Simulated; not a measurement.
# MgSc: convergence with smearing width

Input of the first run (smearing width 0.3 eV); the others differ in this setting and in those tied to it:

input.yaml

```yaml
crystal:
  lattice:
    - [3.59645124, 0.0, 0.0]
    - [0.0, 3.59645124, 0.0]
    - [0.0, 0.0, 3.59645124]
  atoms:
    - { symbol: Sc, position: [0.498553, 0.523337, 0.491411] }
    - { symbol: Mg, position: [-0.000957, -0.001181, -0.006247] }
kpoints:
  mp_grid: { grid: [4, 4, 4] }
scf:
  occupations: { method: fermi_dirac, width: 0.3 }
hamiltonian:
  xc: lda
  pseudopotentials: { kind: all_electron, lapw: { basis_error: 0.001 } }
output:
  forces: true
  stress: true
  eigenvalues: true
```

Potentials or basis: all-electron LAPW, scalar-relativistic.

Run with:

```bash
$ dft run input.yaml --threads 1 --pin off --max-ram 3072MiB --backend cpu --events-out ev --progress --plain --runs-dir out
```

The cell isn't the ideal one: atoms moved at random, drawn with an rms of 0.15 Å.

The cell comes from a database or a generator and needn't be the stable form of this composition.

Hardware: 1 thread of Intel(R) Xeon(R) Processor @ 2.50GHz (Skylake/Cascade Lake) (shared host).

```csv
smearing width,"energy less the tightest run, at zero smearing (meV/atom)",pressure (GPa),largest force (eV/Å),SCF cycles,CPU time (s),peak memory (GiB)
0.3 eV,-27.98,-2.59,0.299,7,12,0.26
0.2 eV,-19.46,-3.02,0.302,7,11,0.26
0.15 eV,-14.67,-3.13,0.304,7,13,0.26
0.1 eV,-8.61,-3.14,0.307,7,13,0.26
0.05 eV,-2.59,-3.07,0.310,7,13,0.26
0.025 eV,-0.40,-3.03,0.311,6,12,0.26
0.01 eV,0.00,-3.00,0.310,6,11,0.26
```

Against the tightest run, the energy stays within 1 meV/atom from 0.025 eV on; the pressure stays within 0.1 GPa from 0.05 eV on; the largest force stays within 0.005 eV/Å from 0.1 eV on. Narrower smearing needs a denser k mesh, so at a fixed mesh the narrowest width isn't the most accurate. The tightest run that finished is the yardstick and may itself not be fully converged.

Caveat, for the tightest run too: the k mesh is coarse (spacing up to 0.44 Å⁻¹), so the values aren't converged; the k mesh is thin for a metal, which can move the energy by tens of meV per atom.
